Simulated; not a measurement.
# Step by step: ZnAu, 15 steps of 2.0 fs from 500 K

Level of theory: DFT, r2SCAN, all-electron LAPW, scalar-relativistic.

Command: `dft run input.yaml --threads 2 --pin off --max-ram 4096MiB --backend cpu --events-out ev --progress --plain --runs-dir out` The run took 36 min on 2 threads of Arm Neoverse V1, with other jobs on the host, peak memory 1.2 GiB.

```yaml
crystal:
  lattice:
    - [6.294, 0.0, 0.0]
    - [0.0, 3.147, 0.0]
    - [0.0, 0.0, 3.147]
  atoms:
    - { symbol: Zn, position: [0.25, 0.5, 0.5] }
    - { symbol: Zn, position: [0.75, 0.5, 0.5] }
    - { symbol: Au, position: [0.0, 0.0, 0.0] }
    - { symbol: Au, position: [0.5, 0.0, 0.0] }
kpoints:
  mp_grid: { grid: [3, 6, 6] }
scf:
  occupations: { method: fermi_dirac, width: 0.08 }
hamiltonian:
  xc: r2scan
  pseudopotentials: { kind: all_electron, lapw: { basis_error: 0.001 } }
output:
  forces: true
  stress: true
md:
  timestep: 2.0
  n_steps: 15
  ensemble: nvt_langevin
  temperature: 500
  initial_velocities: maxwell_boltzmann
  seed: 85503
```

Spin–orbit coupling is left out, though it moves levels of the heavy atoms by tenths of an eV or more.

The cell comes from COD entry 1510322, which wasn't checked; take it as a given geometry.

Each frame lists Cartesian positions (Å) and forces (eV/Å). Free energies count from the first step, -1132333.8728 eV.

Step 0 (t = 0.0 fs): E = 0.0 meV, T = 375 K

```
Zn    1.5735    1.5735    1.5735     0.000   0.000   0.000
Zn    4.7205    1.5735    1.5735     0.000   0.000   0.000
Au    0.0000    0.0000    0.0000     0.000   0.000   0.000
Au    3.1470    0.0000    0.0000     0.000   0.000   0.000
```

Step 1 (t = 2.0 fs): E = +0.4 meV, T = 465 K

```
Zn    1.5746    1.5749    1.5808    -0.011  -0.003  -0.029
Zn    4.7139    1.5668    1.5766     0.034   0.025  -0.015
Au   -0.0001   -0.0028   -0.0004    -0.006  -0.004   0.019
Au    3.1484    0.0040   -0.0025    -0.016  -0.018   0.024
```

Step 2 (t = 4.0 fs): E = +1.8 meV, T = 492 K

```
Zn    1.5753    1.5745    1.5895    -0.023   0.000  -0.063
Zn    4.7065    1.5590    1.5794     0.070   0.054  -0.030
Au   -0.0008   -0.0055   -0.0008    -0.012  -0.012   0.041
Au    3.1494    0.0078   -0.0050    -0.035  -0.043   0.052
```

Step 3 (t = 6.0 fs):

```
Zn    1.5760    1.5737    1.5977
Zn    4.6994    1.5516    1.5816
Au   -0.0018   -0.0082   -0.0012
Au    3.1499    0.0114   -0.0079
```

Step 4 (t = 8.0 fs): E = +6.9 meV, T = 367 K

```
Zn    1.5765    1.5723    1.6042    -0.051   0.011  -0.119
Zn    4.6919    1.5450    1.5838     0.142   0.110  -0.055
Au   -0.0025   -0.0109   -0.0010    -0.025  -0.026   0.073
Au    3.1499    0.0151   -0.0100    -0.066  -0.094   0.101
```

Step 5 (t = 10.0 fs): E = +10.3 meV, T = 417 K

```
Zn    1.5776    1.5694    1.6088    -0.071   0.024  -0.136
Zn    4.6832    1.5383    1.5859     0.185   0.140  -0.064
Au   -0.0033   -0.0131    0.0001    -0.035  -0.037   0.081
Au    3.1489    0.0193   -0.0113    -0.078  -0.127   0.119
```

Step 6 (t = 12.0 fs): E = +14.6 meV, T = 379 K

```
Zn    1.5791    1.5653    1.6124    -0.096   0.044  -0.149
Zn    4.6743    1.5320    1.5885     0.229   0.171  -0.076
Au   -0.0041   -0.0146    0.0012    -0.044  -0.050   0.087
Au    3.1475    0.0236   -0.0129    -0.088  -0.164   0.138
```

Step 7 (t = 14.0 fs): E = +20.0 meV, T = 407 K

```
Zn    1.5805    1.5610    1.6158    -0.121   0.066  -0.163
Zn    4.6654    1.5262    1.5919     0.273   0.201  -0.092
Au   -0.0046   -0.0154    0.0021    -0.055  -0.064   0.094
Au    3.1458    0.0280   -0.0148    -0.097  -0.203   0.161
```

Step 8 (t = 16.0 fs): E = +26.4 meV, T = 422 K

```
Zn    1.5817    1.5567    1.6193    -0.148   0.087  -0.179
Zn    4.6558    1.5206    1.5946     0.322   0.232  -0.107
Au   -0.0052   -0.0168    0.0027    -0.068  -0.075   0.101
Au    3.1438    0.0323   -0.0167    -0.107  -0.243   0.184
```

Step 9 (t = 18.0 fs): E = +34.0 meV, T = 510 K

```
Zn    1.5827    1.5528    1.6225    -0.176   0.107  -0.193
Zn    4.6442    1.5147    1.5958     0.379   0.265  -0.117
Au   -0.0062   -0.0183    0.0029    -0.082  -0.085   0.106
Au    3.1414    0.0365   -0.0177    -0.121  -0.287   0.203
```

Step 10 (t = 20.0 fs): E = +43.5 meV, T = 616 K

```
Zn    1.5832    1.5498    1.6259    -0.206   0.126  -0.206
Zn    4.6308    1.5081    1.5962     0.444   0.304  -0.122
Au   -0.0072   -0.0195    0.0032    -0.099  -0.094   0.109
Au    3.1387    0.0413   -0.0179    -0.138  -0.336   0.219
```

Step 11 (t = 22.0 fs): E = +54.2 meV, T = 494 K

```
Zn    1.5838    1.5472    1.6294    -0.236   0.144  -0.219
Zn    4.6170    1.5017    1.5964     0.512   0.344  -0.126
Au   -0.0078   -0.0206    0.0039    -0.119  -0.102   0.111
Au    3.1359    0.0455   -0.0177    -0.157  -0.386   0.233
```

Step 12 (t = 24.0 fs): E = +65.2 meV, T = 414 K

```
Zn    1.5836    1.5440    1.6323    -0.260   0.164  -0.229
Zn    4.6046    1.4955    1.5967     0.574   0.383  -0.129
Au   -0.0081   -0.0206    0.0045    -0.138  -0.111   0.113
Au    3.1333    0.0492   -0.0172    -0.176  -0.435   0.245
```

Step 13 (t = 26.0 fs): E = +75.4 meV, T = 343 K

```
Zn    1.5829    1.5411    1.6344    -0.280   0.184  -0.236
Zn    4.5942    1.4898    1.5982     0.625   0.420  -0.135
Au   -0.0090   -0.0197    0.0053    -0.151  -0.121   0.115
Au    3.1306    0.0527   -0.0161    -0.194  -0.483   0.256
```

Step 14 (t = 28.0 fs): E = +85.4 meV, T = 370 K

```
Zn    1.5826    1.5381    1.6361    -0.302   0.204  -0.239
Zn    4.5847    1.4849    1.6009     0.670   0.453  -0.143
Au   -0.0106   -0.0189    0.0060    -0.160  -0.130   0.116
Au    3.1274    0.0559   -0.0142    -0.208  -0.526   0.266
```

Step 15 (t = 30.0 fs): E = +95.4 meV, T = 306 K

```
Zn    1.5824    1.5340    1.6382    -0.326   0.227  -0.246
Zn    4.5760    1.4803    1.6035     0.710   0.483  -0.151
Au   -0.0125   -0.0184    0.0061    -0.168  -0.140   0.119
Au    3.1239    0.0586   -0.0126    -0.216  -0.570   0.279
```

Give the energy and forces of step 3.

E = +4.1 meV, T = 398 K
```
Zn    1.5760    1.5737    1.5977    -0.037   0.004  -0.095
Zn    4.6994    1.5516    1.5816     0.105   0.083  -0.043
Au   -0.0018   -0.0082   -0.0012    -0.017  -0.019   0.059
Au    3.1499    0.0114   -0.0079    -0.051  -0.068   0.079
```

What is the mean temperature over the last 8 frames?

434 K; so short a run of so small a cell isn't equilibrated.
